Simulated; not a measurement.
# BN, space group P6_3/mmc: a displacement scan with seeded SCF runs

With the program's Python interface.

Interactive session:
```pycon
>>> import dft as az
>>> import numpy as np
>>> from tabulate import tabulate
>>> vectors = np.array([
...     [2.49824, 0.0, 0.0],
...     [-1.24912, 2.1635393, 0.0],
...     [0.0, 0.0, 6.6357],
... ])
>>> structure = (
...     az.Lattice.of(vectors)
...     .atom("B", [1 / 3, 2 / 3, 0.25])
...     .atom("B", [2 / 3, 1 / 3, 0.75])
...     .atom("N", [1 / 3, 2 / 3, 0.75])
...     .atom("N", [2 / 3, 1 / 3, 0.25])
... )
>>> start = np.array(structure.resolved().sites[2].position)
>>> previous, rows = None, []
>>> for step in range(6):
...     target = start + step * 0.015 * np.eye(3)[2]
...     job = (
...         structure.move(2, to=target).calculation()
...         .eigensolver("davidson", mixed_precision=False)
...         .occupations("Fixed")
...         .functional(az.Functional.PBE, dispersion="D4")
...         .scf(tolerance=1e-05, self_checks="low")
...         .basis(18 * az.Ha, density_ratio=6)
...         .mixing("anderson", ndim=6, beta=0.6)
...         .initial_density(normalization="atom")
...         .kpoints(6, 6, 2)
...         .forces()
...     )
...     session = job.session()
...     if previous is not None:
...         session.seed_next_step(previous)
...     previous = session.plan(retain="density").execute()
...     r = previous.report
...     shift = float(np.linalg.norm((target - start) @ np.array(r["lattice"]["cell_ang"])))
...     rows.append((step, shift, r["lagrangian_ev"], float(np.linalg.norm(r["forces_ev_ang"][2])), r["n_iterations"], r["n_symmetry_ops"]))
...
DeckWarning: scf.convergence.dr2_threshold = 1e-5 eV is looser than this run's default, which is 1e-7 eV or tighter. The error in the forces grows as the threshold's square root, so leave the key out unless less accurate forces are enough
True
True
True
True
True
>>> rows = [(row[0], row[1], 1000 * (row[2] - rows[0][2]), *row[3:]) for row in rows]
>>> print(tabulate(rows, headers=["step", "moved A", "dE meV", "force on it eV/A", "iterations", "symmetry operations"], floatfmt=".4f", tablefmt="plain"))
  step    moved A     dE meV    force on it eV/A    iterations    symmetry operations
     0     0.0000     0.0000              0.0000             6                     24
     1     0.0995    67.0851              1.3525             5                      6
     2     0.1991   269.5770              2.7249             6                      6
     3     0.2986   610.7055              4.1376             6                      6
     4     0.3981  1094.3022              5.5857             6                      6
     5     0.4977  1722.8309              7.0440             6                      6
```

Reading the output:
- The settings weren't tested for convergence.
- The k-point mesh is coarse, and energy and stress weren't tested for convergence.
- Of the deposited cell: the entry's cell lengths or inner coordinates differ somewhat from later room-temperature determinations.
- The structure is a deposited one; some such entries were measured under pressure or heat, so a shift against it needn't be the functional's error alone.
- Warnings are shown shortened and without file and line.
- The first step keeps the crystal's symmetry; the moved atom lowers it.
- Finished in 7.4 s on 1 thread of Arm Neoverse V2, with other jobs on the host, peak memory 0.33 GiB.
